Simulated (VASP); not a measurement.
# Fe (P6_3/mmc) in VASP: notebook

The runs below take Fe through single point, with PBE, PBEsol.

Everything below comes from runs of VASP 6.6.1. Logs are shortened: lines on timing, memory, paths and dates and some standing lists are left out, and cuts for length are marked.

### Step 1. Starting point

The structure is hexagonal, space group P6_3/mmc (No. 194). Conventional cell: a = 2.434 Å, b = 2.434 Å, c = 3.842 Å, α = 90.00°, β = 90.00°, γ = 120.00°. Fe (site symmetry -6m2) has 12 Fe at 2.38 to 2.43 Å as nearest neighbours.

This isn't the form of Fe at room conditions, which is bcc.

### Step 2. Single point, PBE (volume scaled by 0.98)

Input file INCAR:

```
PREC = Accurate
ENCUT = 520
EDIFF = 1E-7
ISMEAR = -1
SIGMA = 0.08
LREAL = F
LASPH = T
NELM = 100
ALGO = Fast
ISIF = 2
LWAVE = F
LCHARG = T
GGA = PE
LELF = T
LVHAR = T
NBANDS = 15
```

Input file KPOINTS:

```
regular mesh
0
Gamma
  17 17 10
```

Input file POSCAR:

```
Fe
1.0
    2.4178204650      0.0000000000      0.0000000000
   -1.2089102325      2.0938939445      0.0000000000
    0.0000000000      0.0000000000      3.8161488980
Fe
2
Direct
    0.3333333333      0.6666666667      0.2500000000
    0.6666666667      0.3333333333      0.7500000000
```

Potentials or basis: VASP PAW PBE potentials, release 64 (Fe).

The run is started by

```console
> cat potpaw_PBE.64/Fe/POTCAR > POTCAR
> mpirun -np 1 vasp_std > vasp.out
```

OUTCAR:

```text
PREC = Accurate
   ENCUT = 520
   EDIFF = 1E-7
   ISMEAR = -1
   LREAL = F
   LASPH = T
   NELM = 100
   ISIF = 2
   GGA = PE

 ion  position               nearest neighbor table
   1  0.333  0.667  0.250-   2 2.36   2 2.36   2 2.36   2 2.36   2 2.36   2 2.36
   2  0.667  0.333  0.750-   1 2.36   1 2.36   1 2.36   1 2.36   1 2.36   1 2.36

  LATTYP: Found a hexagonal cell.
 ALAT       =     2.4178204650
 C/A-ratio  =     1.5783425417

  Lattice vectors:

 A1 = (   2.4178204650,   0.0000000000,   0.0000000000)
 A2 = (  -1.2089102325,   2.0938939445,   0.0000000000)
 A3 = (   0.0000000000,   0.0000000000,   3.8161488980)

Analysis of symmetry for initial positions (statically):
=====================================================================
 Subroutine PRICEL returns:
 Original cell was already a primitive cell.

 Routine SETGRP: Setting up the symmetry group for a
 hexagonal supercell.

 Subroutine GETGRP returns: Found 24 space group operations
 (whereof 12 operations were pure point group operations)
 out of a pool of 24 trial point group operations.

The static configuration has the point symmetry D_3d.
 The point group associated with its full space group is D_6h.

Analysis of symmetry for dynamics (positions and initial velocities):
=====================================================================
 Subroutine PRICEL returns:
 Original cell was already a primitive cell.

 Routine SETGRP: Setting up the symmetry group for a
 hexagonal supercell.

 Subroutine GETGRP returns: Found 24 space group operations
 (whereof 12 operations were pure point group operations)
 out of a pool of 24 trial point group operations.

The dynamic configuration has the point symmetry D_3d.
 The point group associated with its full space group is D_6h.

 Subroutine INISYM returns: Found 24 space group operations
 (whereof 12 operations are pure point group operations),
 and found     1 'primitive' translations

----------------------------------------------------------------------------------------

                                     Primitive cell

  volume of cell :      19.3199

  direct lattice vectors                    reciprocal lattice vectors
     2.417820465  0.000000000  0.000000000     0.413595639  0.238789553  0.000000000
    -1.208910233  2.093893944  0.000000000     0.000000000  0.477579107  0.000000000
     0.000000000  0.000000000  3.816148898     0.000000000  0.000000000  0.262044283

  length of vectors
[... 94 lines left out ...]
   NUPDOWN=      -1.0000    fix difference up-down
   EMIN   =  10.00;   EMAX   =-10.00  energy-range for DOS
   EFERMI =   0.00;   METHOD = LEGACY
   ISMEAR =    -1;   SIGMA  =   0.08  broadening in eV -4-tet -1-fermi 0-gaus
   EFERMI_NEDOS =   21; number of points for ismear=-14 and -15
   IALGO  =     68    algorithm
   IMIX   =      4    mixing-type and parameters
     AMIX     =   0.40;   BMIX     =  1.00
     AMIX_MAG =   1.60;   BMIX_MAG =  1.00
  volume/ion in A,a.u.               =       9.66        65.19
  Fermi-wavevector in a.u.,A,eV,Ry     =   1.537376  2.905220 32.157716  2.363525
  Thomas-Fermi vector in A             =   2.643894
   LORBIT       =      0    0 simple, 1 ext, 2 COOP (PROOUT), +10 PAW based schemes
   GGA     = PE    functional components
   LHFCALC =     F    Hartree Fock is set to
   AEXX    =    0.0000 exact exchange contribution
   IVDW    =     0    specifies the selected vdW correction
   LEPSILON=     F    determine dielectric tensor
   LRPA    =     F    only Hartree local field effects (RPA)
 non-spin polarized calculation
 RMM-DIIS sequential band-by-band and
  energy-cutoff  :      520.00
  volume of cell :       19.32
 maximum number of plane-waves:       540
 NGX is ok and might be reduce to    18
   NGX =  9   NGY =  9   NGZ = 15

 number of electron      15.9999996 magnetization

 Free energy of the ion-electron system (eV)
  ---------------------------------------------------
  ext. energy  EPLUGINS =         0.00000000
  ---------------------------------------------------
  free energy    TOTEN  =       -16.28070925 eV

  energy without entropy =      -16.22873398  energy(sigma->0) =      -16.25472162

 E-fermi :   7.5358     XC(G=0): -14.1072

 val. band max:        7.5322314481   @ k =   0.2941  -0.0000   0.2000
 cond. band min:       7.5374569889   @ k =   0.2941  -0.0000   0.0000
 fundamental gap:      0.0052255408
 Fermi energy:         7.5358347302

 k-point     1 :       0.0000    0.0000    0.0000
  band No.  band energies     occupation
      1      -1.6954      2.00000
      2       2.2713      2.00000
      3       5.7442      2.00000
      4       5.7442      2.00000
      5       5.8992      2.00000
      6       6.2533      2.00000
      7       6.2533      2.00000
      8       6.6130      1.99998
      9       6.6130      1.99998
     10       8.1191      0.00136
     11       8.3002      0.00014
     12       8.3002      0.00014
     13      16.8888      0.00000
     14      29.8392      0.00000
[... 401 lines left out ...]
      2       3.6152      2.00000
      3       3.9564      2.00000
      4       4.1410      2.00000
      5       5.4891      2.00000
      6       5.9190      2.00000
      7       6.3362      2.00000
      8       7.0323      1.99631
      9       7.6500      0.38701
     10       8.2210      0.00038
     11       8.5333      0.00001
     12      15.2444      0.00000
     13      17.2773      0.00000
     14      21.4786      0.00000
     15      22.3413      0.00000

 [... further k-points ...]

------------------------ aborting loop because EDIFF is reached ----------------------------------------

  FORCE on cell =-STRESS in cart. coord.  units (eV):
  Direction    XX          YY          ZZ          XY          YZ          ZX
  --------------------------------------------------------------------------------------
  -------------------------------------------------------------------------------------
  Total        2.0234587      2.0234587      2.1989614      0.0000000      0.0000000      0.0000000
  in kB      167.8034470    167.8034470    182.3577165      0.0000000      0.0000000      0.0000000
  external PRESSURE =     172.6548702 kB  Pullay stress =       0.0000000 kB

 VOLUME and BASIS-vectors are now :
 -----------------------------------------------------------------------------
  energy-cutoff  :      520.00
  volume of cell :       19.32
      direct lattice vectors                 reciprocal lattice vectors
     2.417820465  0.000000000  0.000000000     0.413595639  0.238789553  0.000000000
    -1.208910233  2.093893944  0.000000000     0.000000000  0.477579107  0.000000000
     0.000000000  0.000000000  3.816148898     0.000000000  0.000000000  0.262044283

 POSITION                                       TOTAL-FORCE (eV/Angst)
 -----------------------------------------------------------------------------------
     -0.00000      1.39593      0.95404        -0.000000     -0.000000      0.000000
      1.20891      0.69796      2.86211         0.000000      0.000000      0.000000
 -----------------------------------------------------------------------------------
    total drift:                                0.000000     -0.000000     -0.000000

  FREE ENERGIE OF THE ION-ELECTRON SYSTEM (eV)
  ---------------------------------------------------
  free  energy   TOTEN  =       -16.2807092529 eV

  energy  without entropy=      -16.2287339817  energy(sigma->0) =      -16.25472162
```

OSZICAR:

```text
N       E                     dE             d eps       ncg     rms          rms(c)
DAV:   1     0.773677872255E+02    0.77368E+02   -0.72785E+03  6076   0.146E+03
DAV:   2    -0.173122908023E+02   -0.94680E+02   -0.84583E+02  5947   0.248E+02
DAV:   3    -0.193453527253E+02   -0.20331E+01   -0.19644E+01  7123   0.526E+01
DAV:   4    -0.193575885419E+02   -0.12236E-01   -0.12234E-01  7158   0.348E+00
DAV:   5    -0.193577434577E+02   -0.15492E-03   -0.15491E-03  7270   0.390E-01    0.182E+01
RMM:   6    -0.164228780425E+02    0.29349E+01   -0.10728E+01  6523   0.491E+01    0.234E+00
RMM:   7    -0.163183408648E+02    0.10454E+00   -0.78143E-01  6600   0.148E+01    0.157E+00
RMM:   8    -0.162922811907E+02    0.26060E-01   -0.10965E-01  6855   0.237E+00    0.397E-01
RMM:   9    -0.162813888409E+02    0.10892E-01   -0.23854E-02  6572   0.259E+00    0.323E-01
RMM:  10    -0.162807915202E+02    0.59732E-03   -0.68960E-03  6851   0.709E-01    0.125E-01
RMM:  11    -0.162806871398E+02    0.10438E-03   -0.14365E-03  6776   0.603E-01    0.158E-02
RMM:  12    -0.162807105747E+02   -0.23435E-04   -0.28573E-04  6778   0.130E-01    0.204E-02
RMM:  13    -0.162807087127E+02    0.18620E-05   -0.26761E-05  6897   0.762E-02    0.102E-02
RMM:  14    -0.162807082625E+02    0.45020E-06   -0.68841E-06  6789   0.300E-02    0.332E-03
RMM:  15    -0.162807092777E+02   -0.10152E-05   -0.18562E-06  6043   0.106E-02    0.281E-03
RMM:  16    -0.162807092529E+02    0.24769E-07   -0.19160E-07  4180   0.500E-03
   1 F= -.16280709E+02 E0= -.16254722E+02  d E =-.519753E-01
```

Wall time 32 s (1 thread of AMD EPYC 9R45 (Zen 5), shared host); peak memory 0.13 GiB.

Results:

```yaml
Free_energy: -16.2807 eV
Pressure: 17.3 GPa
Band_gap_on_the_k_mesh: none (metal or under the smearing width)
```

Caveat: so large a pressure means that the cell lies far from this level's equilibrium, or that cutoff or potentials fall short; the run has no spin polarisation.

### Step 3. Single point, PBEsol

Input file INCAR:

```
SYSTEM = Fe
PREC = Accurate
ENCUT = 520
EDIFF = 1E-7
ISMEAR = -1
SIGMA = 0.08
LREAL = .FALSE.
LASPH = .TRUE.
NELM = 100
ALGO = Fast
ISIF = 2
LWAVE = .FALSE.
LCHARG = .FALSE.
GGA = PS
NBANDS = 15
```

Input file KPOINTS:

```
Automatic mesh
0
G
  17 17 10
  0 0 0
```

Input file POSCAR:

```
Fe
1.0
    2.4341575853      0.0000000000      0.0000000000
   -1.2170787927      2.1080423057      0.0000000000
    0.0000000000      0.0000000000      3.8419344700
Fe
2
Direct
    0.3333333333      0.6666666667      0.2500000000
    0.6666666667      0.3333333333      0.7500000000
```

Potentials or basis: VASP PAW PBE potentials, release 64 (Fe).

The run is started by

```console
> cat potpaw_PBE.64/Fe/POTCAR > POTCAR
> mpirun -np 1 vasp_std > vasp.out
```

It took 39 s on 1 thread of Intel Xeon Platinum 8488C (Sapphire Rapids), shared host; peak memory 0.16 GiB.

The run converged. Its results:

```
Free energy            : -17.8954 eV
Pressure               : -1.5 GPa
Band gap on the k mesh : none (metal or under the smearing width)
```

Stress tensor (GPa, compression positive):
```
-1.79  0.00  0.00
 0.00 -1.79  0.00
 0.00  0.00 -1.04
```

Levels at points of the mesh, in eV from the Fermi level:
```csv
k point,band 5,band 6,band 7,band 8,band 9,band 10,band 11,band 12
"(0.00, 0.00, 0.00)",-1.60,-1.25,-1.25,-0.90,-0.90,0.54,0.75,0.75
"(0.00, 0.00, 0.50)",-1.87,-1.87,-1.87,-1.87,0.34,0.34,0.34,0.34
```

Caveat: the PAW data sets were made with another functional, which shifts forces and pressure a little; the run has no spin polarisation. Spin polarisation is off, so any magnetic state and its effect on volume and gap are missing.
